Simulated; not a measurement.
**SnP: stable or not**

It was relaxed at this level from a cell as deposited in COD.

These are results of an electronic-structure code, DFT PBE, scalar-relativistic, plane waves, PAW, not measurements. Settings of the last relaxation (2-atom cell): 420 eV, 20×20×20 k points, Gaussian smearing of 0.10 eV, no spin polarisation.

```xyz
2
Lattice="-1.9319 1.9319 3.0562 1.9319 -1.9319 3.0562 1.9319 1.9319 -3.0562" Properties=species:S:1:pos:R:3 pbc="T T T"
Sn    0.0000    0.0000    6.1028
P     0.0000    0.0000    2.6258
```

Energies over the elements count from the elements' standard structures at the same level, with no fitted energy shifts. The references include grey tin and black phosphorus.

Task: These tests were run: energy against the elements; phonons at Γ. What do they show?

Result:

```csv
test,result
energy against the elements,−0.03 eV/atom
phonons at Γ,lowest optical mode 187 cm⁻¹
```

It fails none of these tests outright. Competing phases weren't compared here. Phonons away from Γ weren't computed. Undecided within the accuracy: energy against the elements.

The k mesh leaves some 4 meV/atom of noise in the energy of each metallic cell. An odd number of electrons in the primitive cell allows no gap without spin; a larger cell or a magnetic state could open one. The cell is a metal run without spin; a magnetic state may lie lower. The reference form of P is held partly by dispersion forces, which this level lacks. The run for the phonons used a 20×20×20 k mesh and Fermi–Dirac smearing of 0.15 eV.

Wall time of the runs, where recorded: PBE single point (2 atoms), 2.6 s; PBE cell relaxation (2 runs, 2 atoms), 14 s to 3.7 min each; PBE phonon run, 9.7 min. They ran on one thread of Intel Xeon at 2.7 GHz. Launch command: `dft run input.yaml --threads 1 --pin off --max-ram 2560MiB --backend cpu --events-out ev --progress --plain --runs-dir out`. Each time covers all that its run computed. The hosts were shared, and the program was a development build.
